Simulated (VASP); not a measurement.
Cu2O (Cuprite):

```xyz
6
Lattice="4.2600 0.0000 0.0000 0.0000 4.2600 0.0000 0.0000 0.0000 4.2600" Properties=species:S:1:pos:R:3 pbc="T T T"
Cu    3.1950    1.0650    3.1950
Cu    3.1950    3.1950    1.0650
Cu    1.0650    3.1950    3.1950
Cu    1.0650    1.0650    1.0650
O     2.1300    2.1300    2.1300
O     0.0000    0.0000    0.0000
```

- Program: VASP 6.6.1
- Task: relaxation of cell and atoms
- Functional: PBE
- Potentials or basis: VASP PAW PBE potentials, release 64 (Cu, O)
- Cutoff: 580 eV
- k mesh: 6 × 6 × 6
- Occupations: fermi-dirac, width 0.05 eV
- Spin: no spin polarisation

At the start: pressure 4.0 GPa; volume 12.88 Å³/atom.

Where does the relaxation end?

Over 3 steps the energy falls by 5.4 meV/atom and the volume is 13.33 Å³/atom (+3.4 %); space group Pn-3m (No. 224, to 0.05 Å).

Step by step:
```
step  energy change (eV)  largest force (eV/Å)  pressure (GPa)  volume (Å³)
   1              0.0000                0.0000            4.04        77.31
   2             -0.0278                0.0000           -1.41        81.00
   3             -0.0323                0.0000            0.03        79.96
```

Final structure:
```
Cu O
1.0
     4.30806    0.00000    0.00000
     0.00000    4.30806    0.00000
     0.00000    0.00000    4.30806
Cu O
4 2
Direct
  0.75000 0.25000 0.75000
  0.75000 0.75000 0.25000
  0.25000 0.75000 0.75000
  0.25000 0.25000 0.25000
  0.50000 0.50000 0.50000
  0.00000 0.00000 0.00000
```

Run time: the PBE cell relaxation behind this (6 atoms in its input) took 81 s of wall time on one MPI rank of Intel Xeon 6975P-C (Granite Rapids). Command: `mpirun -np 1 vasp_std > vasp.out`. The host was shared with other jobs, which can slow a run.
